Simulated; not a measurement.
# CdO: LAPW beside PAW

The same cell of CdO is computed with LAPW, all electrons, frozen-core PAW and datasets made for this crystal, to set the results side by side. The cell is first relaxed from a guess with PAW; it needn't be the stable phase of this composition.

Program: an electronic-structure code. Level of theory: DFT PBE, scalar-relativistic. These are calculated values, not measurements.

### Step 1. The system as given

It takes space group Fm-3m (No. 225, cubic). Conventional cell: a = 4.465 Å, b = 4.465 Å, c = 4.465 Å, α = 90.00°, β = 90.00°, γ = 90.00°. Cd (site symmetry m-3m) has 6 O at 2.23 Å as nearest neighbours. Around O (site symmetry m-3m) lie 6 Cd at 2.23 Å.

Coordinates:

```
CELL_PARAMETERS angstrom
0.00000 2.23228 2.23228
2.23228 0.00000 2.23228
2.23228 2.23228 0.00000
ATOMIC_POSITIONS crystal
Cd 0.00000 0.00000 0.00000
O 0.50000 0.50000 0.50000
```

Atoms are numbered in the order of the input: Cd1, O2.

### Step 2. Relaxing the guess with PAW

The input, input.yaml:

```yaml
crystal:
  lattice:
    - [0.0, 2.2322827293, 2.2322827293]
    - [2.2322827293, 0.0, 2.2322827293]
    - [2.2322827293, 2.2322827293, 0.0]
  atoms:
    - { symbol: Cd, position: [0.0, 0.0, 0.0] }
    - { symbol: O, position: [0.5, 0.5, 0.5] }
kpoints:
  mp_grid: { grid: [16, 16, 16] }
scf:
  occupations: { method: fermi_dirac, width: 0.08 }
hamiltonian:
  xc: pbe
  pseudopotentials: { kind: paw }
output:
  forces: true
  stress: true
relax:
  f_tol: 0.005
  max_steps: 80
  cell: {}
```

Run with:

```bash
$ dft run input.yaml --threads 1 --pin off --max-ram 2048MiB --backend cpu --events-out ev --progress --plain --runs-dir out
```

After this run come: LAPW, all electrons; Frozen-core PAW; Datasets made for this crystal.

**Question.** What will these runs give? Wanted: pressure; gap; Bader charges; highest ELF.

The runs gave:

| quantity | value |
| --- | --- |
| pressure | LAPW 0.00, PAW 0.01, crystal datasets 0.00 GPa |
| gap (LAPW) | none |
| Bader charges (PAW) | Cd1 +1.17, O2 -1.17 e |
| highest ELF (PAW) | 0.82, 0.60 Å from O |

**Reading.** The pressure is within half a GPa of zero, so the volume is close to equilibrium at this level. There is no gap at this level: the crystal is a metal or semimetal here, or the functional closes a real gap. Within 0.3 eV of the Fermi level the largest projected share is O 2p (78 %). The projection holds only the free atom's occupied shells (Cd 5s, Cd 4d, O 2s, O 2p in this range). PAW lies less than 0.01 GPa from LAPW in pressure. LAPW took about 1.8 times as long as PAW (32 s against 18 s, on a shared host and with the outputs that each input asks for).

**Sources of the measured values.**

**Q: What are the lattice constant and the bond length?**
A: An X-ray value quoted from earlier work gives $a = 4.695$ Å for the bulk [8]. Films grown by molecular-beam epitaxy (MBE) give $4.6845$ Å on m-plane sapphire, from the 220 reflection, and $4.6915$ Å on c-plane sapphire, from the 111 reflection [3]. Residual strain may explain why these are smaller. In powder at room temperature, Cd K-edge EXAFS finds Cd–O at $2.347 \pm 0.007$ Å and Cd–Cd at $3.329 \pm 0.006$ Å [1]. The first distance matches half the bulk cubic edge.

**Q: How large is the band gap?**
A: Photoemission on an epitaxial (100) film places the valence-band maximum, which lies away from $\Gamma$, $0.90 \pm 0.05$ eV below the minimum of the surface electron gas; the source takes this as the indirect gap [2]. The upper level is thus a surface subband, not the bulk band edge. Tauc plots of room-temperature transmission through MBE films on sapphire were read as indirect gaps of $2$ eV (c-plane) and $2.07$ eV (m-plane) [3]. These are unusually high against the accepted value of roughly $1$ eV, perhaps because weak indirect absorption is hard to isolate in a thin film. The photoemission value is the better guide, since it does not rest on extrapolating that absorption. The direct optical gap from the same transmission study is $2.42$ eV [3]; filling of the conduction band may have widened it.

**Q: What is known of the conduction-band mass?**
A: Angle-resolved photoemission on an MBE film on MgO(001) gives a band-edge mass of about $0.14\,m_0$ for the first subband of the surface accumulation layer [7]. The non-parabolic $k\cdot p$ fit uses a direct gap derived with a model potential, and the source notes that optical measurements give a slightly smaller mass for bulk electrons [7].

**Q: Where do the core levels lie?**
A: For the same type of film, the bulk components lie at $404.26 \pm 0.01$ eV (Cd $3d_{5/2}$) and $528.95 \pm 0.01$ eV (O $1s$) against the Fermi level [7]. The CdO components of an unetched sol-gel film lie at $404.3$ and $528.9$ eV, with C $1s$ set at $284.6$ eV [5]. A sputtered film gives about $404.56$ eV for Cd $3d_{5/2}$ [6]. Energy referencing may account for part of this spread. The Cd $3d$ splitting, free of that choice, is $6.75$ eV [5] or $6.80$ eV [6].

**Q: How does pressure shift the gap of a CdO/MgO superlattice?**
A: For a short-period superlattice on r-plane sapphire, a linear fit to room-temperature absorption gives a direct gap of $2.761 \pm 0.002$ eV at zero pressure, rising by $26 \pm 2$ meV/GPa [4]. These values describe the superlattice and should not be used for bulk CdO.

Sources

[1] "Local structural studies of the cubic Cd1–xCaxO system through Cd K-edge extended X-ray absorption spectroscopic studies" (2012, doi:10.1107/S0909049512018419)
[2] "On the Origin of the Two-Dimensional Electron Gas at the CdO (100) Surface" (2018, arXiv:1809.08057)
[3] "MBE grown preferentially oriented CdMgO alloy on m- and c-plane sapphire substrates" (2023, arXiv:2302.07030)
[4] "Pressure-dependent bandgap study of MBE grown {CdO/MgO} short period SLs using diamond anvil cell" (2024, arXiv:2402.08354)
[5] "High temperature mediated rocksalt to wurtzite phase transformation in cadmium oxide nano-sheets and their theoretical evidence" (2019, arXiv:1904.10735)
[6] "Fabrication of Nanosized Island-Like CdO Crystallites-Decorated TiO2 Rod Nanocomposites via a Combinational Methodology and Their Low-Concentration NO2 Gas-Sensing Behavior" (2017, doi:10.3390/ma10070778)
[7] "Three-dimensional band structure and surface electron accumulation of rs-CdxZn1−xO studied by angle-resolved photoemission spectroscopy" (2019, doi:10.1038/s41598-019-44423-9)
[8] "The Band-Gap Studies of Short-Period CdO/MgO Superlattices" (2021, doi:10.1186/s11671-021-03517-y)

Hardware used for the timed runs behind this: one thread of Intel Xeon Platinum 8259CL (Skylake/Cascade Lake). The machines were shared, and the program was a development build.
